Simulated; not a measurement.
Debugging a calculation of Al2Ru

Someone meant to compute Al2Ru with PBE, plane waves and PAW and wrote this input.

```yaml
crystal:
  lattice:
    - [-1.56042162, 1.56042162, 4.22180559]
    - [1.56042162, -1.56042162, 4.22180559]
    - [1.56042162, 1.56042162, -4.22180559]
  atoms:
    - { symbol: Al, position: [0.65920219, 0.65920219, 0.0] }
    - { symbol: Al, position: [0.34079781, 0.34079781, 0.0] }
    - { symbol: Ru, position: [0.0, 0.0, 0.0] }
basis:
  ecutwfc: 420
kpoints:
  mp_grid: { grid: [18, 18, 18] }
hamiltonian:
  xc: pbe
scf:
  occupations: { method: gaussian, width: 0.1 }
output:
  forces: true
  stress: true
  eigenvalues: true
magnetization:
  spin_orbit: true
```

Command:

```bash
dft run input.yaml --threads 1 --pin off --max-ram 2560MiB --backend cpu --events-out ev --progress --plain --runs-dir out
```

Output, shortened:

```text
Error: inconsistent input (magnetization.spin_orbit, magnetization.noncollinear): true requires noncollinear: true — spin–orbit coupling acts on 2-spinor wavefunctions; set both flags
```

Question: Name the fault and the cure.

Answer: The fault is spin-orbit coupling without non-collinear spin. The coupling acts on two-component spinors. The cure is the spin-orbit key removed, as no coupling was intended (to keep it, non-collinear spin must be switched on).

The change to the input:

```diff
-magnetization:
-  spin_orbit: true
```

The mended run converges, with a largest force of 0.052 eV/Å, no gap.

The mended run took 20 s on 1 thread of Intel(R) Xeon(R) Processor @ 2.70GHz (shared host), peak memory 0.55 GiB.